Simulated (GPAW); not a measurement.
Runs of GPAW 26.7.0 on MgB2. The structure is hexagonal, space group P6/mmm (No. 191). Conventional cell: a = 3.085 Å, b = 3.085 Å, c = 3.523 Å, α = 90.00°, β = 90.00°, γ = 120.00°. Mg (site symmetry 6/mmm) is surrounded by 12 B at 2.51 Å. Around B (site symmetry -6m2) lie 3 B at 1.78 Å. 

```csv
task,level,potentials or basis,cell,k mesh,smearing,optimizer,fmax,max steps,convergence,band path,gap on the mesh (eV),pressure (GPa),relaxed volume (Å³/atom)
relaxation of cell and atoms,PBE+D3(BJ),"GPAW PAW data sets (gpaw-data 1.2.1), pw",relaxed,10 × 10 × 8,fermi-dirac 0.05 eV,BFGS,0.01 eV/Å,100,density=1e-05 forces=0.0001,-,none,-0.1,9.28
band structure,revPBE,"the program's PAW data sets (release 1.2.1) made for this functional, pw",as given,10 × 10 × 8,fermi-dirac 0.05 eV,-,-,-,-,"GMKGALHA,LM,KH",-,1.6,-
relaxation of cell and atoms,PBEsol+D4,"PAW data sets generated in the run's folder for this functional, pw",relaxed,10 × 10 × 8,fermi-dirac 0.05 eV,LBFGS,0.01 eV/Å,60,density=1e-05 forces=0.0001,-,none,0.0,9.32
relaxation of cell and atoms,revPBE,"the program's PAW data sets (release 1.2.1) made for this functional, pw",relaxed,10 × 10 × 8,fermi-dirac 0.05 eV,BFGS,0.02 eV/Å,40,density=1e-05 forces=0.0001,-,none,0.0,9.78
single point,PBE,"GPAW PAW data sets (gpaw-data 1.2.1), pw",as given,10 × 10 × 8,gaussian 0.019 eV,-,-,-,-,-,none,-1.1,-
relaxation of cell and atoms,OLYP+D3(BJ),"PAW data sets generated in the run's folder for this functional, pw",relaxed,7 × 7 × 5,fermi-dirac 0.05 eV,FIRE,0.02 eV/Å,100,-,-,none,0.0,(a)
relaxation of cell and atoms,revPBE+D3(BJ),"the program's PAW data sets (release 1.2.1) made for this functional, pw",relaxed,10 × 10 × 8,fermi-dirac 0.05 eV,FIRE,0.02 eV/Å,40,density=1e-05 forces=0.0001,-,none,-0.3,(b)
```

Alike in all rows: no spin polarisation; cutoff (eV) 800.

Estimate the missing entries.

(a) 8.71; (b) 9.16.

Caveats: the real-space grid changes only in steps as the cell moves (some runs); pairwise dispersion overbinds metals, which lowers pressure and volume (some runs).

A k mesh can miss the band edges.

A gap of «none» marks a metal or a gap under the smearing width.

Not every run made on this cell is shown here.

Wall times with 3 atoms in the input: PBE single point, 29 s; revPBE band structure, 55 s; revPBE cell relaxation, 84 s; OLYP+D3(BJ) cell relaxation, 2.4 min; PBE+D3(BJ) cell relaxation, 2.4 min; PBEsol+D4 cell relaxation, 5 min; revPBE+D3(BJ) cell relaxation, 5.8 min. They ran on one thread of Arm Neoverse V1 or Intel Xeon at 2.7 GHz. Each time covers all that its run computed. The hosts were shared with other jobs.
